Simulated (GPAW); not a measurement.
The system is Al.

```
Al
1.0
     0.00000    2.02481    2.02481
     2.02481    0.00000    2.02481
     2.02481    2.02481    0.00000
Al
1
Direct
  0.00000 0.00000 0.00000
```

- Program: GPAW 26.7.0
- Task: relaxation of cell and atoms
- Functional: PBEsol
- Potentials or basis: PAW data sets generated in the run's folder for this functional
- Cutoff: 600 eV
- Basis: pw
- k mesh: 11 × 11 × 11
- Occupations: fermi-dirac, width 0.05 eV
- Spin: no spin polarisation

At the start: pressure -1.8 GPa; volume 16.60 Å³/atom.

**Question.** Where does the relaxation end?

**Answer.** Over 9 steps the energy falls by 2.1 meV/atom and the volume is 16.22 Å³/atom (-2.3 %); space group Fm-3m (No. 225, to 0.05 Å).

The path:
| step | energy change (eV) | largest force (eV/Å) | pressure (GPa) | volume (Å³) |
| --- | --- | --- | --- | --- |
| 1 | 0.0000 | 0.0000 | -1.78 | 16.60 |
| 2 | -0.0009 | 0.0000 | -1.36 | 16.51 |
| 3 | -0.0019 | 0.0000 | -0.58 | 16.35 |
| 4 | -0.0020 | 0.0000 | 0.37 | 16.16 |
| 5 | -0.0020 | 0.0000 | 0.35 | 16.17 |
| 6 | -0.0020 | 0.0000 | 0.30 | 16.18 |
| 7 | -0.0021 | 0.0000 | 0.24 | 16.19 |
| 8 | -0.0021 | 0.0000 | 0.16 | 16.21 |
| 9 | -0.0021 | 0.0000 | 0.07 | 16.22 |

Final structure:
```xyz
1
Lattice="0.0000 2.0093 2.0093 2.0093 0.0000 2.0093 2.0093 2.0093 0.0000" Properties=species:S:1:pos:R:3 pbc="T T T"
Al    0.0000    0.0000    0.0000
```

The cell as given is a measured one (16.60 Å³/atom); PBEsol puts the equilibrium volume -2.3 % from it, thermal expansion not counted.

Caveat: the real-space grid changes only in steps as the cell moves.

The PBEsol cell relaxation behind this took 43 s on one thread of Arm Neoverse V1. The host was shared, so the time is rough.
